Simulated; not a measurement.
ScCu

```yaml
crystal:
  lattice:
    - [3.25600, 0.00000, 0.00000]
    - [0.00000, 3.25600, 0.00000]
    - [0.00000, 0.00000, 3.25600]
  atoms:
    - { symbol: Sc, position: [0.50000, 0.50000, 0.50000] }
    - { symbol: Cu, position: [0.00000, 0.00000, 0.00000] }
```

Atoms are numbered in the order listed.

The cell is COD entry 1523972, as deposited and not checked against the literature; nothing was relaxed.

Levels of theory: DFT, PBE, all-electron LAPW, scalar-relativistic; DFT, PBE, PAW with the program's default frozen-core files, scalar-relativistic.

For LAPW: a Γ-centred 11×11×11 k mesh, Fermi–Dirac smearing of 0.05 eV, basis error target 0.5 meV/atom, no spin polarisation. PAW takes a cutoff of 420 eV at this cell. The runs share mesh, smearing and spin set-up. Values come from LAPW unless marked.

```json
{
 "Löwdin charges (with 0.32 e of the cell spilling out of the atomic basis, so their sizes and signs hang on that basis)": "Sc1 0.08, Cu2 0.25 e",
 "Bader charges (from the PAW run)": "Sc1 +1.38, Cu2 -1.38 e",
 "Volume per atom": "17.26 Å³"
}
```

Give the computed value. Pressure at this cell.

1.9 kbar.

Band gap: what does the calculation give?

none: bands cross the Fermi level, a metal.

Predict this quantity. Density of states at the Fermi level (0.2 eV bin).

1.32 states/eV per cell.

Timing: of two timed runs behind this (inputs of 2 atoms), the shorter needed 13 s of wall time and the longer 19 s, on one thread (processor not recorded). The program was a development build.
